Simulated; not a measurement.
# MnNi3 (Pm-3m): reference runs, part 2 of 3

The steps go on from the part before.

## Step 3: Single point, PBE, collinear spin, ferromagnetic start (atoms moved at random, drawn with an rms of 0.05 Å)

input.yaml

```yaml
crystal:
  lattice:
    - [3.593, 0.0, 0.0]
    - [0.0, 3.593, 0.0]
    - [0.0, 0.0, 3.593]
  atoms:
    - { symbol: Ni, position: [0.502492, 0.500543, 0.003239], spin: 1.0 }
    - { symbol: Ni, position: [0.49944, 0.011367, 0.492489], spin: 1.0 }
    - { symbol: Ni, position: [-0.01076, 0.50058, 0.496194], spin: 1.0 }
    - { symbol: Mn, position: [-0.001213, 0.001257, 0.003415], spin: 4.0 }
hamiltonian:
  xc: pbe
  pseudopotentials: { kind: paw }
magnetization:
  spin_polarized: true
kpoints:
  mp_grid: { grid: [7, 7, 7] }
scf:
  occupations: { method: fermi_dirac, width: 0.05 }
output:
  forces: true
  stress: true
  eigenvalues: true
  write_density: true
  write_potential: true
  elf: true
  volumetric_format: npy
```

Potentials or basis: built-in PAW.

Command:

```
dft run input.yaml --threads 2 --pin off --max-ram 5120MiB --backend cpu --events-out ev --progress --plain --runs-dir out
```

The program printed:

```text
Warning: RAYON_NUM_THREADS=2 ignored (pool sized by the plan → 2); use --threads N
Engine: dft, aarch64-unknown-linux-gnu
Pseudopotentials: kind: paw
Pseudopotential: Ni, paw, valence charge 18, recommended cutoff 420 eV (normal), Ni.paw
Pseudopotential: Mn, paw, valence charge 15, recommended cutoff 420 eV (normal), Mn.paw
Functional definition: PBE
  parameter kappa = 0.804
  parameter beta = 0.06672455060314922
  exchange = pbe_x(kappa = kappa, mu = beta*pi^2/3)
  correlation = pbe_c(beta = beta)
Crystal: 4 atoms, lattice volume = 46.384 Å³
Basis set: ecut = 420 eV, 925 PW (Γ), exchange–correlation on 50×50×50 points (8 copies of the dense FFT grid, shifted against one another)
Bands: 46, of which v1, the nominal top of the filled ones, is band 35 counted from 1 (34 counted from 0)
Symmetry: 1 space group operations
Space group: P1 (ITA 1), of the structure as read, at distance tolerance 3.6e-5 Å
Magnetic group: BNS 1.1 (UNI 1), of the structure as read, at distance tolerance 3.6e-5 Å
k-points: 172 of 343 (time reversal used)
Non-local potential: Ni, projectors of the file, l = 0: 3, l = 1: 2, l = 2: 3, l = 3: 1
Non-local potential: Mn, projectors of the file, l = 0: 3, l = 1: 2, l = 2: 3, l = 3: 1
PAW form: soft (Blöchl's): semilocal exchange-correlation on the pseudo side does not see the compensation charge
PAW one-centre angular grid: Ni, 590 points (default); XC on 64 Gauss nodes
PAW one-centre angular grid: Mn, 590 points (default); XC on 64 Gauss nodes
Initial density: superposition of atomic densities (chi_scale 0.1, normalization cell)
Starting moments: Σ|m| = 7 μB on 4 of 4 sites
Initial wavefunctions: pseudopotential atomic-orbital guess
Functional: x = pbe(κ = 0.804, μ = 0.2195149727645171), c = pbe(β = 0.06672455060314922)
SCF iter   1: F=—  HF=-21416.378799 eV  |F-HF|=—  |Δ(HF+E_count)|=         —  Δρ=9.63e-2 (↑9.63e-2 ↓4.38e-2)  dr2=2.58e0  dr2_m=1.50e0  M=4.727 μB ∫|m|=4.964 μB  β_m=0.30  ethr=3.10e-3  ⟨swp⟩=5.5  Hψ=51136  notcnv=0  defer=142
Mixer restart at iter 1: flushing history
preconditioner: auto → Kerker (q_TF=auto, 2.915 Å⁻¹)  [metal: Δε(μ)=0.001 eV  Ē_g=8.590 eV  σ=0.050 eV  W_gap=0.01  n_scr=18 (ndim 8)  ℏωp=33.2 eV  f_vac=0.000  D(μ)=5.08/eV (n_scr^D=80)]
spin=Collinear: Kerker preconditioning applied to the charge; magnetization (m = ρ↑ − ρ↓) channel mixes plain (no charge-response kernel on spin).
SCF iter   2: F=—  HF=-21415.531337 eV  |F-HF|=—  |Δ(HF+E_count)|=   8.47e-1  Δρ=3.94e-2 (↑3.09e-2 ↓3.94e-2)  dr2=3.14e-1  dr2_m=4.21e-1  M=4.850 μB ∫|m|=5.133 μB  β_m=0.35  ethr=3.10e-3  ⟨swp⟩=3.0  Hψ=26102  notcnv=0  defer=1160
SCF iter   3: F=—  HF=-21416.789250 eV  |F-HF|=—  |Δ(HF+E_count)|=    1.26e0  Δρ=2.85e-2 (↑1.19e-2 ↓2.85e-2)  dr2=1.30e-1  dr2_m=1.40e-1  M=4.901 μB ∫|m|=5.243 μB  β_m=0.58  ethr=4.54e-4  ⟨swp⟩=2.7  Hψ=23926  notcnv=0  defer=1160
SCF iter   4: F=—  HF=-21418.059601 eV  |F-HF|=—  |Δ(HF+E_count)|=    1.27e0  Δρ=3.31e-2 (↑1.40e-2 ↓3.31e-2)  dr2=6.25e-1  dr2_m=4.94e-2  M=4.831 μB ∫|m|=5.235 μB  β_m=0.59  ethr=1.88e-4  ⟨swp⟩=2.9  Hψ=28863  notcnv=0  defer=1168
SCF iter   5: F=—  HF=-21418.420529 eV  |F-HF|=—  |Δ(HF+E_count)|=   3.61e-1  Δρ=1.11e-2 (↑1.11e-2 ↓9.27e-3)  dr2=1.17e-1  dr2_m=7.26e-3  M=4.896 μB ∫|m|=5.351 μB  β_m=0.65  ethr=1.88e-4  ⟨swp⟩=3.0  Hψ=31431  notcnv=0  defer=1168
SCF iter   6: F=—  HF=-21418.418031 eV  |F-HF|=—  |Δ(HF+E_count)|=   2.50e-3  Δρ=1.98e-3 (↑1.51e-3 ↓1.98e-3)  dr2=5.11e-3  dr2_m=1.47e-4  M=4.881 μB ∫|m|=5.344 μB  β_m=0.80  ethr=1.69e-4  ⟨swp⟩=2.5  Hψ=24328  notcnv=0  defer=1265
SCF iter   7: F=—  HF=-21418.421546 eV  |F-HF|=—  |Δ(HF+E_count)|=   3.51e-3  Δρ=1.60e-3 (↑7.16e-4 ↓1.60e-3)  dr2=1.27e-3  dr2_m=2.46e-4  M=4.891 μB ∫|m|=5.365 μB  β_m=0.79  ethr=7.41e-6  ⟨swp⟩=2.0  Hψ=21962  notcnv=0  defer=1265
SCF iter   8: F=—  HF=-21418.421567 eV  |F-HF|=—  |Δ(HF+E_count)|=   2.11e-5  Δρ=7.60e-4 (↑7.12e-4 ↓7.60e-4)  dr2=5.51e-4  dr2_m=5.08e-5  M=4.889 μB ∫|m|=5.363 μB  β_m=0.62  ethr=1.85e-6  ⟨swp⟩=2.0  Hψ=21688  notcnv=0  defer=1265
SCF iter   9: F=—  HF=-21418.421436 eV  |F-HF|=—  |Δ(HF+E_count)|=   1.31e-4  Δρ=3.55e-4 (↑3.55e-4 ↓2.09e-4)  dr2=8.75e-5  dr2_m=7.55e-6  M=4.887 μB ∫|m|=5.362 μB  β_m=0.81  ethr=7.99e-7  ⟨swp⟩=2.0  Hψ=20682  notcnv=0  defer=1265
SCF iter  10: F=—  HF=-21418.421518 eV  |F-HF|=—  |Δ(HF+E_count)|=   8.26e-5  Δρ=4.28e-4 (↑1.66e-4 ↓4.28e-4)  dr2=1.05e-4  dr2_m=8.31e-6  M=4.885 μB ∫|m|=5.360 μB  β_m=0.81  ethr=1.27e-7  ⟨swp⟩=1.9  Hψ=20708  notcnv=0  defer=1265
SCF iter  11: F=—  HF=-21418.421506 eV  |F-HF|=—  |Δ(HF+E_count)|=   1.20e-5  Δρ=8.69e-5 (↑8.69e-5 ↓8.61e-5)  dr2=6.17e-6  dr2_m=1.44e-6  M=4.885 μB ∫|m|=5.360 μB  β_m=0.90  ethr=1.27e-7  ⟨swp⟩=2.0  Hψ=20790  notcnv=0  defer=1265
SCF iter  12: F=—  HF=-21418.421507 eV  |F-HF|=—  |Δ(HF+E_count)|=   6.23e-7  Δρ=5.58e-5 (↑4.00e-5 ↓5.58e-5)  dr2=2.88e-6  dr2_m=3.89e-8  M=4.885 μB ∫|m|=5.361 μB  β_m=0.70  ethr=8.94e-9  ⟨swp⟩=2.4  Hψ=22037  notcnv=0  defer=1265
SCF iter  13: F=—  HF=-21418.421507 eV  |F-HF|=—  |Δ(HF+E_count)|=   4.07e-7  Δρ=2.19e-5 (↑1.73e-5 ↓2.19e-5)  dr2=4.55e-7  dr2_m=7.68e-9  M=4.885 μB ∫|m|=5.361 μB  β_m=0.59  ethr=4.18e-9  ⟨swp⟩=2.0  Hψ=21353  notcnv=0  defer=1265
SCF iter  14: F=—  HF=-21418.421507 eV  |F-HF|=—  |Δ(HF+E_count)|=   4.92e-8  Δρ=1.18e-5 (↑6.57e-6 ↓1.18e-5)  dr2=7.35e-8  dr2_m=1.12e-8  M=4.885 μB ∫|m|=5.361 μB  β_m=0.79  ethr=6.59e-10  ⟨swp⟩=2.1  Hψ=20327  notcnv=0  defer=1265
SCF iter  15: F=—  HF=-21418.421507 eV  |F-HF|=—  |Δ(HF+E_count)|=   4.33e-8  Δρ=5.43e-6 (↑2.86e-6 ↓5.43e-6)  dr2=2.29e-8  dr2_m=1.07e-9  M=4.885 μB ∫|m|=5.361 μB  β_m=0.90  ethr=1.06e-10  ⟨swp⟩=2.0  Hψ=21152  notcnv=0  defer=1265
SCF iter  16: F=-21418.421507 eV  HF=-21418.421507 eV  |F-HF|=1.65e-8  |Δ(HF+E_count)|=   2.99e-9  Δρ=4.46e-6 (↑2.18e-6 ↓4.46e-6)  dr2=1.75e-8  dr2_m=6.99e-10  M=4.885 μB ∫|m|=5.361 μB  ethr=3.32e-11  ⟨swp⟩=10.8  Hψ=100951  notcnv=0
SCF 1 converged in 16 iterations: F = -21418.421507 eV  dr2 = 1.75e-8
SCF converged after 16 iterations
Magnetization: 4.8853 μB (36.9426 up, 32.0574 down)
Absolute magnetization: 5.3625 μB (∫|ρ↑−ρ↓|, with the PAW one-centre terms)
Spin contamination: 0.1752 ħ² per cell (⟨S²⟩ above its minimum at these occupations)
Per-site moments (μB) at R_I (Å): [(0.5783396225668946, 1.0254119727259912), (0.5779799522996046, 1.0254119727259912), (0.5778424693793212, 1.02603205439691), (3.2051612012408017, 1.036041180474168)]
Free energy (F): -21418.421507 eV
Harris-Foulkes:  -21418.421507 eV  (|F-HF|=1.65e-8)
Internal energy: -21418.395106 eV  (E = F + TS)
E sigma→0 (E₀):  -21418.408306 eV
Entropy (-TS):   -0.026401 eV (-6.600 meV/atom)
Fermi energy:    17.238856 eV
--- Per-component energies (eV) ---
  E_band       = -1093.591229
  E_kinetic    = 1148.895480
  E_local      = -12351.839186  (includes V_loc(G=0)·N_el)
  E_nonlocal   = 2150.318233
  E_hartree    = 5153.949055
  E_xc         = -367.429524
  E_vxc        = -472.647732  (∫ρ·V_xc dr)
  E_paw        = -6190.614671  (= ΣΔE_a)
  E_vpaw       = -1876.228537  (= ΣTr[D̂ρ^β])
  E_aug_tail   = 0.001448  (compensation charges beyond the density's cutoff)
  E_ewald      = -10961.675941
  E_smearing   = -0.026401  (= −TS)
  E_closure    = 0.000000  (closes the sum)
  Σ components = -21418.421507   (vs F -21418.421507, Δ=0.00e0)
--- Forces (eV/Å), atoms counted from 1 ---
  atom   1  Ni    -0.24707950     0.16352614    -0.25241291
  atom   2  Ni    -0.14544446    -0.32138375     0.31572627
  atom   3  Ni     0.34576338     0.16222528     0.19145472
  atom   4  Mn     0.04676299    -0.00437098    -0.25477176
  max |Σ_I F_I| component: 3.68e-6 eV/Å
--- Stress (GPa, compression-positive) ---
       -3.698612       0.119178       0.099685
        0.119178      -3.712716      -0.120592
        0.099685      -0.120592      -3.704809
  P = ⅓ Tr σ = -3.7054 GPa (-37.054 kbar)
--- Band table (eV; the first three rows and the last of 344) ---
  k-point 0 ↑: bands = ["-86.1997", "-86.1744", "-86.1740", "-63.2618", "-46.6291", "-46.6262", "-46.6257", "-46.5576", "-46.5575", "-46.5560", "-46.5095", "-46.5089", "-46.5085", "-32.0012", "-32.0005", "-32.0003", "8.6287", "12.5437", "12.5441", "13.1034", "13.2523", "13.2598", "13.2601", "15.0473", "15.0535", "15.0556", "16.1487", "16.1511", "16.6383", "16.7941", "16.7949", "16.7993", "17.0056", "17.0078", "17.3514", "17.3544", "17.3552", "19.6832", "19.6859", "19.6879", "26.1765", "26.1775", "26.6818", "31.0388", "31.0413", "31.0462"]
  k-point 1 ↑: bands = ["-86.1986", "-86.1754", "-86.1741", "-63.2617", "-46.6256", "-46.6225", "-46.6211", "-46.5597", "-46.5584", "-46.5550", "-46.5155", "-46.5111", "-46.5107", "-32.0021", "-32.0010", "-32.0006", "8.8859", "12.6109", "12.6746", "13.1934", "13.3331", "13.3504", "13.3522", "14.9555", "15.1258", "15.1280", "16.0554", "16.1837", "16.4153", "16.4191", "16.5572", "16.7946", "16.8952", "16.9392", "17.0328", "17.0390", "17.3543", "18.5464", "20.4541", "20.4573", "26.2377", "26.5164", "27.9660", "30.1905", "30.1934", "30.2632"]
  k-point 2 ↑: bands = ["-86.1956", "-86.1783", "-86.1741", "-63.2617", "-46.6173", "-46.6141", "-46.6061", "-46.5638", "-46.5611", "-46.5542", "-46.5315", "-46.5164", "-46.5159", "-32.0054", "-32.0013", "-32.0008", "9.6319", "12.6045", "13.0087", "13.4601", "13.5645", "13.6238", "13.6258", "14.6920", "15.3431", "15.3456", "15.5562", "15.5676", "15.8275", "16.2689", "16.3060", "16.5498", "16.6059", "16.6115", "16.7754", "16.7875", "16.8055", "17.3528", "22.0056", "22.0081", "26.4454", "26.6742", "28.1106", "28.1137", "28.8632", "29.7892"]
  k-point 171 ↓: bands = ["-85.4251", "-85.4154", "-85.4097", "-59.6793", "-45.8745", "-45.8604", "-45.8582", "-45.8427", "-45.8199", "-45.8105", "-45.8084", "-45.7610", "-45.7556", "-28.4999", "-28.4930", "-28.4922", "11.2995", "12.6000", "14.3003", "14.5988", "14.6264", "14.8414", "14.8449", "15.2602", "15.3379", "15.5648", "15.9596", "16.1195", "16.3679", "16.5798", "16.7198", "16.7904", "17.4450", "18.3388", "18.4825", "18.7127", "19.1307", "19.3903", "22.9653", "23.1096", "24.9104", "25.0440", "29.5964", "29.8152", "30.7393", "30.9535"]
```

rho_z.tsv:

```text
# z_ang	rho[e/angstrom^3]	rho_spin[e/angstrom^3]
# format = dft-planar-average/11
# lattice	3.593000000	0.000000000	0.000000000
# lattice	0.000000000	3.593000000	0.000000000
# lattice	0.000000000	0.000000000	3.593000000
# sites	4
# site	28	1.805453756	1.798450999	0.011637727
# site	28	1.794487920	0.040841631	1.769512977
# site	28	-0.038660680	1.798583940	1.782825042
# site	25	-0.004358309	0.004516401	0.012270095
0.000000	3.247486e0	3.735547e-1
0.143720	2.895571e0	3.412287e-1
0.287440	2.016433e0	2.482199e-1
0.431160	1.191186e0	1.463771e-1
0.574880	6.772592e-1	7.518817e-2
0.718600	4.356595e-1	3.487761e-2
[... 17 lines left out ...]
3.305560	1.858602e0	2.304740e-1
3.449280	2.767835e0	3.286621e-1
```

v_z.tsv:

```text
# z_ang	v_es[eV]	v_tot_up[eV]	v_tot_dn[eV]
# format = dft-planar-average/11
# xc	pbe
# density_cutoff_ev	1680
# datasets	Ni=:simpson_from_first_knot:soft	Mn=:simpson_from_first_knot:soft
# lattice	3.593000000	0.000000000	0.000000000
# lattice	0.000000000	3.593000000	0.000000000
# lattice	0.000000000	0.000000000	3.593000000
# sites	4
# site	28	1.805453756	1.798450999	0.011637727
# site	28	1.794487920	0.040841631	1.769512977
# site	28	-0.038660680	1.798583940	1.782825042
# site	25	-0.004358309	0.004516401	0.012270095
0.000000	1.007882e0	-1.319177e1	-1.263695e1
0.143720	1.555201e0	-1.250965e1	-1.196415e1
0.287440	3.399457e0	-1.021655e1	-9.692154e0
0.431160	6.300395e0	-6.667317e0	-6.192519e0
0.574880	9.726086e0	-2.508705e0	-2.127673e0
0.718600	1.281953e1	1.265165e0	1.504227e0
[... 17 lines left out ...]
3.305560	3.869101e0	-9.589314e0	-9.046727e0
3.449280	1.796075e0	-1.218406e1	-1.162885e1
```

It took 1.7 min on 2 threads of Arm Neoverse V1, shared host; peak memory 0.8 GiB.

What came out:

| Quantity | Value |
| --- | --- |
| Free energy | -21418.4215 eV |
| Pressure | -3.7 GPa |
| Largest force | 0.473 eV/Å |
| Band gap on the k mesh | none (metal or under the smearing width) |
| Net moment | 4.89 μB per cell |
| Absolute moment | 5.36 μB per cell |
| Site moments | Ni +0.58; Mn +3.21 μB |

Forces in eV/Å, atoms in the order of the input:
```
Ni  -0.247  0.164 -0.252
Ni  -0.145 -0.321  0.316
Ni   0.346  0.162  0.191
Mn   0.047 -0.004 -0.255
```

Levels at points of the mesh, in eV from the Fermi level:
Spin up:
| k point | band 35 | band 36 | band 37 | band 38 | band 39 | band 40 |
| --- | --- | --- | --- | --- | --- | --- |
| (0.00, 0.00, 0.00) | 0.11 | 0.12 | 0.12 | 2.44 | 2.45 | 2.45 |
Spin down:
```csv
k point,band 30,band 31,band 32,band 33,band 34,band 35
"(0.00, 0.00, 0.00)",0.46,0.46,0.46,1.96,1.96,2.46
```

(Continued in part 3 of 3.)
